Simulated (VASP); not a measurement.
Set up this calculation in VASP 6.6.1, as the native input.

```yaml
Task: single point
Functional: PBE
Potentials_or_basis: VASP PAW PBE potentials, release 64 (Pt, Ce, B)
Cutoff: 520 eV
k_mesh: 7 × 7 × 5
Occupations: gaussian, width 0.015 eV
Spin: collinear spin, ferromagnetic start
Starting_moments: "[0.0, 0.0, 0.0, 1.0, 0.0] μB"
Further_INCAR_settings: ALGO = Fast; EDIFF = 1e-06; NBANDS = 34
```

The structure of CeBPt3 lies in POSCAR:

```
CeBPt3
1.0
    4.0043300000      0.0000000000      0.0000000000
    0.0000000000      4.0043300000      0.0000000000
    0.0000000000      0.0000000000      5.0754700000
Pt Ce B
3 1 1
Direct
    0.5000000000      0.0000000000      0.5209000000
    0.0000000000      0.5000000000      0.5209000000
    0.5000000000      0.5000000000      0.1201000000
    0.0000000000      0.0000000000      0.0000000000
    0.5000000000      0.5000000000      0.6800000000
```

These files were run (other wordings do the same):

INCAR

```
SYSTEM = CeBPt3
PREC = Accurate
ENCUT = 520
EDIFF = 1E-6
ISMEAR = 0
SIGMA = 0.015
LREAL = .False.
LASPH = .True.
NELM = 150
ALGO = Fast
ISIF = 2
LWAVE = .False.
LCHARG = .True.
ISPIN = 2
MAGMOM = 0 0 0 1 0
LORBIT = 11
LMAXMIX = 6
GGA = PE
LELF = .True.
LVHAR = .True.
NBANDS = 34
```

KPOINTS

```
regular mesh
0
Gamma
  7 7 5
  0 0 0
```

Potentials or basis: VASP PAW PBE potentials, release 64 (Pt, Ce, B).

Run with:

```bash
$ cat potpaw_PBE.64/Pt/POTCAR potpaw_PBE.64/Ce/POTCAR potpaw_PBE.64/B/POTCAR > POTCAR
$ mpirun -np 1 vasp_std > vasp.out
```

It gave:

The pressure is 3.4 GPa, the largest force is 1.638 eV/Å and the band gap on the k mesh is none (metal or under the smearing width). The net moment is 0.71 μB per cell. The site moments are Pt +0.01, +0.00; Ce +0.62; B +0.00 μB and the valence electrons inside the program's atomic spheres are Pt 9.45, 9.46; Ce 9.68; B 1.75.

Caveat: the magnetic or orbital state may not be the lowest; without U or exact exchange the f levels are misplaced, which can close gaps and shift moments and volumes; forces of over 1 eV/Å show positions far from the minimum, so gaps and moduli don't describe the material at rest.

Run time: 7.4 min on 1 thread of Intel(R) Xeon(R) Platinum 8259CL CPU @ 2.50GHz (Skylake/Cascade Lake) (shared host), peak memory 0.32 GiB.
